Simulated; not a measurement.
An input (plane waves, PAW) for EuRhGe3 that has something wrong with it:

```yaml
crystal:
  lattice:
    - [-2.2187438932, 2.2187438932, 5.0692722895]
    - [2.2187438932, -2.2187438932, 5.0692722895]
    - [2.2187438932, 2.2187438932, -5.0692722895]
  atoms:
    - { symbol: eu, position: [0.0024591359, 0.0024591359, 0.0], spin: 7.0 }
    - { symbol: Ge, position: [0.2445290677, 0.7445290677, 0.5] }
    - { symbol: Ge, position: [0.7445290677, 0.2445290677, 0.5] }
    - { symbol: Ge, position: [0.5857421624, 0.5857421624, 0.0] }
    - { symbol: Rh, position: [0.3485405763, 0.3485405763, 0.0] }
basis:
  ecutwfc: 420
  ecutrho_ratio: 4
kpoints:
  mp_grid: { grid: [10, 10, 10] }
hamiltonian:
  xc: pbe
scf:
  occupations: { method: gaussian, width: 0.05 }
  max_iter: 60
output:
  forces: true
  stress: true
magnetization:
  spin_polarized: true
```

Launched as:
```sh
dft run input.yaml --threads 4 --pin off --max-ram 7168MiB --backend cpu --events-out ev --progress --plain --runs-dir out
```

Question: What is wrong with it?

Answer: An unknown element. Against the sound input: crystal.atoms[0].symbol: "Eu" → "eu" (the cap on iterations is only a precaution).

What the program printed:

```
Error: YAML parse error: error: line 7 column 17: `eu` is not an element symbol (H … Og, case-exact)
```

The input was refused before any iteration. It ran for 0.02 s on 4 threads of Arm Neoverse V2, on a shared host, peak memory 0.02 GiB. The run before the change (PBE, 420 eV, 10×10×10 mesh) gave:

```tsv
run	P (GPa)	gap on the mesh (eV)	cell moment (μB)	largest force component (eV/Å)
sound	0.0	metal	6.76	0.006
```

The two runs also differ in their start: the sound one had the moments 7.37, 0.00, 0.00, 0.00, 0.00 μB typed, and went on from the state of an earlier run.

The chain of runs began from a structure of the Materials Project database, expanded in volume; all values here are this work's own. Such entries can be computed or ordered models and not known phases.

Of that run: Without a U the 4f levels of Eu lie too near the Fermi level, so their share of the states there, and what hangs on it, is overstated. The run wasn't fully tested for a lower electronic state.
